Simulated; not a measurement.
# In2Te3 (Imm2) in the unnamed code: band structure with HSE06

Aim: the band structure of In2Te3 with HSE06.

Everything below comes from runs of the unnamed code. Logs are shortened: lines on timing, memory, paths and dates and some standing lists are left out, and cuts for length are marked.

## 1. The crystal as given

Symmetry: Imm2, No. 44, orthorhombic system. Conventional cell: a = 4.474 Å, b = 13.414 Å, c = 6.449 Å, α = 90.00°, β = 90.00°, γ = 90.00°. Around Te (site symmetry m) lie 3 In at 2.86 to 2.89 Å. Te (site symmetry mm2) has 2 In at 2.76 Å as nearest neighbours. In (site symmetry m) is surrounded by 4 Te at 2.76 to 2.89 Å.

The cell is a database's computed one.

## 2. Band structure, HSE06

input reads:

```
crystal:
  lattice:
    - [-2.2370915, 6.706784095, 3.2243583125]
    - [2.2370915, -6.706784095, 3.2243583125]
    - [2.2370915, 6.706784095, -3.2243583125]
  atoms:
    - { symbol: Te, position: [0.370984, 0.0234335, 0.3475505] }
    - { symbol: Te, position: [0.9731835, 0.9731835, 0.0] }
    - { symbol: Te, position: [0.675883, 0.0234335, 0.6524495] }
    - { symbol: In, position: [0.078747, 0.240054, 0.838693] }
    - { symbol: In, position: [0.401361, 0.240054, 0.161307] }
hamiltonian:
  xc: hse06
  pseudopotentials: { kind: paw }
kpoints:
  mp_grid: { grid: [6, 6, 6] }
  band_path:
    path:
      - [[0.0, 0.0, 0.0], [0.2778149864, -0.2778149864, -0.2778149864], [0.0855977026, -0.4700322703, -0.0855977026], [0.0, -0.5, 0.0], [-0.25, -0.25, -0.25], [0.0, 0.0, -0.5], [-0.2778149864, 0.2778149864, -0.7221850136], [-0.5, 0.5, -0.5], [0.0, 0.0, 0.0], [-0.3077827161, -0.3077827161, 0.3077827161], [-0.5, 0.0, 0.0], [-0.25, -0.25, -0.25]]
      - [[-0.0855977026, -0.5299677297, 0.0855977026], [-0.3077827161, -0.3077827161, 0.3077827161]]
      - [[-0.6922172839, 0.3077827161, -0.3077827161], [-0.5, 0.5, -0.5]]
    npoints: 4
scf:
  occupations: { method: fermi_dirac, width: 0.05 }
  n_extra_bands: 12
output:
  forces: true
  stress: true
  eigenvalues: true
  fatbands: false
```

Potentials or basis: unnamed-code PAW.

The program printed:

```text
Warning: output.stress: scf.convergence.dr2_threshold = 1e-7 eV (the SCF's general default) is looser than the 5e-10 eV advised for a printed stress (1e-10 eV for each atom of the cell: 5). What an SCF threshold leaves in a stress goes as its square root, and in the free energy as the threshold itself, and one threshold admits the most on a small cell: of the crystals measured, under no hybrid functional and no lock of the moments, on runs that ended without the residual-converged pass, on stresses that held no estimate of that error, the worst erred by over 100 MPa in a component at 1e-7 eV an atom and by under 5 at 1e-10. Set scf.convergence.dr2_threshold to 5e-10 eV or tighter. The threshold is an SCF's pass mark: one that does not reach it within its budget of iterations ends unconverged, or closes short of it on a stop that the run arms, and scf.convergence.dr2_threshold's page says what that costs each kind of run
Warning: output.stress: scf.exx.energy_threshold = 1e-6 eV is looser than the 5e-8 eV advised for a stress under a hybrid functional (1e-8 eV for each atom of the cell: 5). Every SCF of the exchange loop can meet its threshold on dr2 while the loop round them stops early: no threshold on dr2 bounds what that leaves in the stress. Set scf.exx.energy_threshold to 5e-8 eV or tighter. The threshold is the loop's pass mark: a loop that does not reach it within its budget of cycles ends unconverged, and scf.exx.energy_threshold's page has the law
basis.fft_grid_basis auto: the FFT boxes are laid along the combinations [[1, 1, 0], [0, 1, 1], [0, 0, 1]] of the cell's own vectors, 6.449, 4.474 and 7.771 Å long. The dense box has 45×30×54 points. Along the cell's own vectors, as sized, it would have 54×54×54, 2.16 times as many. Of the 4 symmetry operations that the crystal satisfies within crystal.symmetry.tolerance (time reversal apart; of a slab, those that keep its plane) the dense box along the cell's own vectors carries 4, and the one as laid loses 3 of those. basis.fft_grid_basis: typed keeps the cell's own vectors: state it where this run's energies or levels are differenced outside the engine with another run's, or held beside a run that keeps those vectors.
scf.n_extra_bands = 12 over 37 filled bands (N_el = 74.0): the run solves 49 bands
GPUs: using 1 of 1 available (devices: 1).
Engine: dft, x86_64-unknown-linux-gnu
Pseudopotentials: kind: paw
Pseudopotential: Te, paw, valence charge 16, recommended cutoff 420 eV (normal), Te.paw
Pseudopotential: In, paw, valence charge 13, recommended cutoff 420 eV (normal), In.paw
Functional definition: HSE06
  parameter a = 0.25
  parameter omega = 0.11/bohr
  exchange = pbe_x - a*pbe_x_sr(omega) + a*exact_x_sr(omega)
  correlation = pbe_c
device memory: the entry about to start is reckoned to put 4.7 GiB on a device that reports 59.8 GiB free (of which the cap on the GPU budget leaves the run 18.0 GiB)
GPU FFT provider: cuFFT
GPU libraries: cuBLAS 13.8.2, cuFFT 12.4.0, cuSOLVER 12.3.4
Crystal: 5 atoms, lattice volume = 193.509 Å³
Basis set: ecut = 420 eV, 3759 PW (Γ), FFT grids on a1+a2, a2+a3, a3, exchange–correlation on 90×60×108 points (8 copies of the dense FFT grid, shifted against one another)
Bands: 49, of which v1, the nominal top of the filled ones, is band 37 counted from 1 (36 counted from 0)
Symmetry: 4 space group operations
Space group: Imm2 (ITA 44), of the structure as read, at distance tolerance 5.8e-5 Å
k-points: 46 of 216 (time reversal used)
Non-local potential: Te, projectors of the file, l = 0: 2, l = 1: 2, l = 2: 2, l = 3: 2
Non-local potential: In, projectors of the file, l = 0: 2, l = 1: 2, l = 2: 2, l = 3: 2
PAW form: soft (Blöchl's): semilocal exchange-correlation on the pseudo side does not see the compensation charge
PAW frozen core: Te, regenerated for the run's functional, and the local potential with it (the file was generated under x = pbe(κ = 0.804, μ = 0.2195149727645171), c = pbe(β = 0.06672455060314922))
PAW frozen core: In, regenerated for the run's functional, and the local potential with it (the file was generated under x = pbe(κ = 0.804, μ = 0.2195149727645171), c = pbe(β = 0.06672455060314922))
PAW one-centre angular grid: Te, 590 points (default); XC on 64 Gauss nodes
PAW one-centre angular grid: In, 590 points (default); XC on 64 Gauss nodes
Initial density: superposition of atomic densities (neutral atoms: chi_scale 0, normalization atom), corrected by the library's trained network
Initial wavefunctions: pseudopotential atomic-orbital guess
GPU buffer pool allocated for 72900 grid points (all kernels)
GPU transforms: local potential and band sums: pruned to the plane-wave sphere, on 45×30×54
Functional: x = pbe(κ = 0.804, μ = 0.2195149727645171), c = pbe(β = 0.06672455060314922), warm-up for x = pbe(κ = 0.804, μ = 0.2195149727645171) + 0.25 (exact − pbe) at short range (hse, ω = 0.20786987370883472 Å⁻¹), c = pbe(β = 0.06672455060314922); HSE06 as pw.x's `hse` composes it (authors' and Libxc's form: `xc: wpbeh`)
SCF iter   1: F=—  HF=-32137.118489 eV  |F-HF|=—  |Δ(HF+E_count)|=         —  Δρ=1.37e-3  dr2=1.25e-2  ethr=1.77e-3  ⟨swp⟩=14.8  Hψ=10478  notcnv=5
preconditioner: auto → none  [insulator: Δε(μ)=0.212 eV  Ē_g=13.816 eV  σ=0.050 eV  W_gap=0.72  n_scr=38 (ndim 8)  ℏωp=17.7 eV  f_vac=0.099  D(μ)=0.08/eV (n_scr^D=0)]
[... 38 lines left out ...]
Frozen-core exchange: fock
SCF iter   1: F=—  HF=-32158.531875 eV  |F-HF|=—  |Δ(HF+E_count)|=         —  Δρ=3.36e-5  dr2=3.24e-6  ethr=1.05e-6  ⟨swp⟩=6.5  Hψ=5311  notcnv=0
preconditioner: auto → none  [insulator: Δε(μ)=0.826 eV  Ē_g=15.621 eV  σ=0.050 eV  W_gap=1.00  n_scr=38 (ndim 8)  ℏωp=17.7 eV  f_vac=0.098  D(μ)=0.00/eV (n_scr^D=0)]
SCF iter   2: F=—  HF=-32158.531875 eV  |F-HF|=—  |Δ(HF+E_count)|=   8.20e-8  Δρ=1.16e-5  dr2=3.03e-7  ethr=3.24e-9  ⟨swp⟩=4.0  Hψ=6070  notcnv=0
SCF iter   3: F=—  HF=-32158.531876 eV  |F-HF|=—  |Δ(HF+E_count)|=   5.25e-7  Δρ=7.42e-6  dr2=1.15e-7  ethr=3.16e-10  ⟨swp⟩=6.3  Hψ=6665  notcnv=0  defer=24
SCF iter   4: F=—  HF=-32158.531876 eV  |F-HF|=—  |Δ(HF+E_count)|=   2.82e-8  Δρ=2.60e-6  dr2=9.74e-9  ethr=1.47e-10  ⟨swp⟩=3.2  Hψ=4331  notcnv=0  defer=1
SCF iter   5: F=—  HF=-32158.531876 eV  |F-HF|=—  |Δ(HF+E_count)|=   9.62e-9  Δρ=9.80e-7  dr2=2.74e-9  ethr=1.19e-11  ⟨swp⟩=6.3  Hψ=6428  notcnv=0  defer=43
SCF iter   6: F=-32158.531876 eV  HF=-32158.531876 eV  |F-HF|=1.16e-10  |Δ(HF+E_count)|=  8.00e-10  Δρ=2.26e-7  dr2=1.36e-10  ethr=3.53e-12  ⟨swp⟩=3.6  Hψ=4893  notcnv=0  defer=7
SCF 3 converged in 6 iterations: F = -32158.531876 eV  dr2 = 1.36e-10
  Residual-converged pass: ⟨swp⟩=4.0  Hψ=6016  notcnv=0  max |occ|·‖R‖ = 2.7e-7 eV (tolerance 2.7e-7 eV)  dr2=1.35e-10  dr2_onsite=1.06e-11  max |Δocc| = 2.6e-15
hybrid outer 2: dexx = +7.096e-7 eV, tail = 1.58e-8 eV, Δε = 1.81e-3 eV (about 4.40e-5 eV left of the loop's levels), ΔF = 4.21e-3 eV/Å (tail 4.82e-4)
device memory: the entry about to start is reckoned to put 1.5 GiB on a device that reports 61.6 GiB free (of which the cap on the GPU budget leaves the run 18.0 GiB)
NSCF: frozen V_eff on 55 k-points, pencils in batches of 32, up to order 216
hybrid SCF converged: 2 outer / 12 inner (+10 warm-up), last move |dexx| = 7.10e-7 eV, tail = 1.58e-8 eV
Stability not checked: this state was not tested for a lower state beside it, because the functional holds exact exchange (a hybrid, or Hartree-Fock), whose exchange loop this test does not read (fock_operator; see scf.lower_state_search)
Free energy (F): -32158.531876 eV
Frozen-core exchange: fock
Harris-Foulkes:  -32158.531876 eV  (|F-HF|=1.16e-10)
Internal energy: -32158.531871 eV  (E = F + TS)
E sigma→0 (E₀):  -32158.531873 eV
Entropy (-TS):   -0.000005 eV (-0.001 meV/atom)
Fermi energy:    6.301135 eV
--- Per-component energies (eV) ---
  E_band       = -1193.384950
  E_kinetic    = 1023.104067
  E_local      = -7381.853644  (includes V_loc(G=0)·N_el)
  E_nonlocal   = -199.342657
  E_hartree    = 3887.543599
  E_xc         = -639.816859
  E_vxc        = -406.753026  (∫ρ·V_xc dr)
  E_exx        = -199.893060  (= α·E_x^exact, valence–valence)
  E_paw        = -22283.746276  (= ΣΔE_a)
  E_vpaw       = -1603.841642  (= ΣTr[D̂ρ^β])
  E_aug_tail   = -0.000529  (compensation charges beyond the density's cutoff)
  E_ewald      = -6365.006841
  E_core_change = 0.480329  (= ΣΔE_core)
  E_smearing   = -0.000005  (= −TS)
  E_closure    = -0.000000  (closes the sum)
  Σ components = -32158.531876   (vs F -32158.531876, Δ=0.00e0)
--- Forces (eV/Å), atoms counted from 1 ---
  atom   1  Te     0.00000000    -0.17607205    -0.10423383
  atom   2  Te     0.00000000     0.00000000     0.24549690
  atom   3  Te     0.00000000     0.17607205    -0.10423383
  atom   4  In     0.00000000     0.06342003    -0.01848044
  atom   5  In     0.00000000    -0.06342003    -0.01848044
  max |Σ_I F_I| component: 6.84e-5 eV/Å
--- Stress (GPa, compression-positive) ---
       -1.191944       0.000000       0.000000
        0.000000      -1.402233       0.000000
        0.000000       0.000000      -1.396901
  P = ⅓ Tr σ = -1.3304 GPa (-13.304 kbar)
--- Band table (eV; the first three rows and the last of 46) ---
  k-point 0: bands = ["-33.3519", "-33.3516", "-33.3516", "-33.3515", "-33.2861", "-33.2850", "-33.2740", "-33.2738", "-33.2545", "-33.2541", "-32.6921", "-32.6821", "-32.5180", "-32.4747", "-32.4403", "-10.9230", "-10.9146", "-10.8661", "-10.8570", "-10.8505", "-10.8453", "-10.7966", "-10.7927", "-10.7758", "-10.7757", "-7.0373", "-5.9124", "-5.2248", "-0.5113", "1.1398", "1.9512", "2.4435", "3.4942", "4.0484", "5.1132", "5.1361", "5.7829", "6.6744", "8.2690", "9.4027", "10.1131", "10.1720", "10.2946", "11.6391", "11.7851", "12.7038", "13.1543", "13.1716", "13.6631"]
  k-point 1: bands = ["-33.3518", "-33.3516", "-33.3515", "-33.3515", "-33.2861", "-33.2850", "-33.2740", "-33.2738", "-33.2545", "-33.2540", "-32.6921", "-32.6821", "-32.5180", "-32.4748", "-32.4401", "-10.9267", "-10.9164", "-10.8745", "-10.8534", "-10.8487", "-10.8426", "-10.7963", "-10.7918", "-10.7790", "-10.7760", "-6.8736", "-5.8569", "-5.2247", "-0.5088", "1.0356", "2.1276", "2.6161", "2.9212", "3.4006", "4.7684", "4.8365", "5.1527", "7.6017", "8.9004", "9.5818", "10.0239", "10.1020", "10.4628", "10.9831", "11.4566", "12.6375", "12.9518", "13.1974", "13.8150"]
  k-point 2: bands = ["-33.3517", "-33.3516", "-33.3515", "-33.3512", "-33.2860", "-33.2850", "-33.2740", "-33.2738", "-33.2544", "-33.2539", "-32.6921", "-32.6821", "-32.5180", "-32.4748", "-32.4398", "-10.9348", "-10.9265", "-10.8863", "-10.8486", "-10.8466", "-10.8309", "-10.7949", "-10.7921", "-10.7820", "-10.7777", "-6.4460", "-5.7794", "-5.2715", "-0.5425", "0.4877", "2.3330", "2.5470", "2.8896", "3.2119", "3.9488", "4.1612", "4.6153", "7.8647", "8.4776", "8.8198", "9.4632", "10.5522", "10.8008", "11.3932", "12.0996", "12.3599", "13.0098", "13.6111", "14.5784"]
  k-point 45: bands = ["-33.3519", "-33.3516", "-33.3516", "-33.3515", "-33.2860", "-33.2851", "-33.2740", "-33.2738", "-33.2546", "-33.2540", "-32.6921", "-32.6821", "-32.5180", "-32.4747", "-32.4403", "-10.9341", "-10.9069", "-10.8650", "-10.8549", "-10.8496", "-10.8463", "-10.8026", "-10.7862", "-10.7819", "-10.7695", "-6.7277", "-6.2598", "-5.3829", "-0.2365", "1.1294", "2.9507", "3.2106", "3.2143", "3.8122", "4.0762", "4.4124", "5.8477", "7.3699", "7.8184", "8.1004", "10.0525", "10.1843", "10.5748", "11.5507", "11.6089", "11.7916", "12.7959", "13.5081", "14.0135"]
```

Run time: 10 min. Hardware: 1 × NVIDIA H100 80GB HBM3 with 2 threads of AMD EPYC 7R13 (Zen 3), shared host; peak memory 9.5 GiB.

What came out:

```
Free energy             : -32158.5319 eV
Pressure                : -1.3 GPa
Largest force           : 0.245 eV/Å
Band gap on the k mesh  : 0.83 eV, indirect (least direct gap 0.89 eV)
Band gap along the path : 0.83 eV, indirect (least direct gap 0.89 eV)
```

Forces in eV/Å, atoms in the order of the input:
```
Te   0.000 -0.176 -0.104
Te   0.000  0.000  0.245
Te   0.000  0.176 -0.104
In   0.000  0.063 -0.018
In   0.000 -0.063 -0.018
```

Stress tensor (GPa, compression positive):
```
-1.19  0.00  0.00
 0.00 -1.40  0.00
 0.00  0.00 -1.40
```

Levels at the corners of the path, in eV from the valence-band top:
```tsv
point	band 34	band 35	band 36	band 37	band 38	band 39	band 40	band 41
Γ	-1.80	-0.73	-0.71	-0.06	0.83	2.42	3.55	4.27
X	-2.65	-2.29	-1.63	-1.55	1.58	2.04	2.69	2.90
L	-2.75	-1.80	-1.43	-1.12	1.62	2.57	3.75	4.10
T	-2.76	-1.69	-1.37	-0.89	1.31	2.69	3.87	4.40
W	-2.40	-2.26	-1.46	-0.92	1.84	2.44	4.05	4.20
R	-2.41	-2.30	-1.85	-1.66	1.56	2.32	2.67	3.60
X1	-2.65	-2.29	-1.63	-1.55	1.58	2.04	2.69	2.90
Z	-2.04	-1.77	-1.44	0.00	1.52	1.97	2.25	4.20
Γ	-1.80	-0.73	-0.71	-0.06	0.83	2.42	3.55	4.27
Y	-1.74	-1.51	-1.41	-0.27	1.15	1.63	2.77	4.38
S	-1.91	-1.82	-1.55	-0.35	1.19	2.21	3.39	4.18
W	-2.40	-2.26	-1.46	-0.92	1.84	2.44	4.05	4.20
L1	-2.75	-1.80	-1.43	-1.12	1.62	2.57	3.75	4.10
Y	-1.74	-1.51	-1.41	-0.27	1.15	1.63	2.77	4.38
Y1	-1.74	-1.51	-1.41	-0.27	1.15	1.63	2.77	4.38
Z	-2.04	-1.77	-1.44	0.00	1.52	1.97	2.25	4.20
```

Caveat: spin-orbit coupling is left out, which moves the levels of the heavy elements; the PAW data sets come from PBE, with cores solved anew for the run's functional, which leaves a small shift of forces and pressure; the thresholds are loose for stress.
